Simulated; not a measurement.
A 4-atom cell of Zn2SeS (R3m) from a materials database, relaxed with r2SCAN. Around Zn lie 1 S at 2.33 Å and 3 Se at 2.42 Å; around Zn lie 3 S at 2.37 Å and 1 Se at 2.45 Å; around Se lie 4 Zn at 2.42–2.45 Å; around S lie 4 Zn at 2.33–2.37 Å.

Space group R3m:H (No. 160). a = 3.908 Å, b = 3.908 Å, c = 19.162 Å, α = 90.00°, β = 90.00°, γ = 120.00°
```
atom  site  symmetry       x       y       z
  Zn    3a        3m  0.0000  0.0000  0.0038
  Zn    3a        3m  0.3333  0.6667  0.1631
  Se    3a        3m  0.3333  0.6667  0.2911
   S    3a        3m  0.0000  0.0000  0.1254
```

The questions ask for values computed with an electronic-structure code on this geometry. No magnetic order and no zero-point or thermal motion.

Given (8×8×8 mesh): With PBE the gap is 1.48 eV and direct, at Γ.

(1) How does the gap change from PBE to LDA (8×8×8)?

(2) What does PBE+SOC give for the gap (8×8×8 mesh)?

(3) What does r2SCAN give for the gap (8×8×8 mesh)?

(4) What does G0W0@PBE with 252 empty bands, a screening cutoff of 120 eV and a 4×4×4 mesh give?

(5) What do these levels agree on?

Answers

(1) With LDA the gap is 1.24 eV and direct, at Γ. The gap differs by -0.24 eV from PBE's.

(2) The PBE+SOC gap is direct at Γ: 1.38 eV. The gap differs by -0.10 eV from PBE's.

(3) With r2SCAN the gap is 2.04 eV and direct, at Γ. The gap differs by +0.56 eV from PBE's.

(4) 2.62 eV (PBE's gap over the path plus the quasiparticle shift read on the mesh). G0W0 moves the gap on the mesh from 1.48 eV (PBE) to 2.61 eV (direct at Γ). Renormalisation factors Z lie between 0.75 and 0.80. G0W0 here is at a finite number of bands, screening cutoff and k mesh, not at the basis limit.

(5) For gaps to 0.1 eV, spin-orbit coupling (up to 0.11 eV here) has to be included. Among these functionals the gap stays direct.

Only the levels marked +SOC include spin-orbit coupling.

With a shallow d shell on the cation, G0W0 converges slowly in bands and cutoff, so these values are in doubt.

Time and hardware: 7 timed runs behind this (inputs of 4 atoms) needed 19 s to 8.3 min of wall time each (median 77 s), on 2 threads of Arm Neoverse N1. Among them: LDA single point, 19 s; PBE band structure, 23 s; r2SCAN single point, 44 s; PBE relaxation, 77 s; r2SCAN relaxation, 2.4 min. Launch command: `dft run input.yaml --threads 2 --pin off --max-ram 2211MiB --backend cpu --events-out ev --progress --plain --runs-dir out`. Each time covers all that its run computed. The hosts were shared, and the program was a development build.
